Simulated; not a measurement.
All numbers below come from DFT PBE, scalar-relativistic, plane waves, PAW.

Settings: cutoff 420 eV, Γ-centred mesh 6×6×6 on the computed 3-atom cell, Gaussian smearing of 0.02 eV; no spin polarisation.

```xyz
3
Lattice="0.0000 4.0760 4.0760 4.0760 0.0000 4.0760 4.0760 4.0760 0.0000" Properties=species:S:1:pos:R:3 pbc="T T T"
K     2.0380    2.0380    2.0380
K     6.1140    6.1140    6.1140
Te   -0.2783    0.0712   -0.2411
```

Task: Is this geometry at equilibrium? Which atom feels the largest force?

Result: It isn't. Atom 3 (Te) feels (0.61, -0.18, 0.55) eV/Å, 0.836 eV/Å in size.

Task: Give all forces and the stress.

Result:
```
atom Fx Fy Fz
  K1  -0.353   0.272  -0.329
  K2  -0.255  -0.093  -0.217
 Te3   0.608  -0.179   0.545
```
Stress (GPa, compression positive):
```
 0.80 -0.18  0.52
-0.18  1.15 -0.16
 0.52 -0.16  0.89
```

Run time: the PBE single point behind this (3 atoms in its input) needed 13 s of wall time on one thread (processor not recorded). The program was a development build.
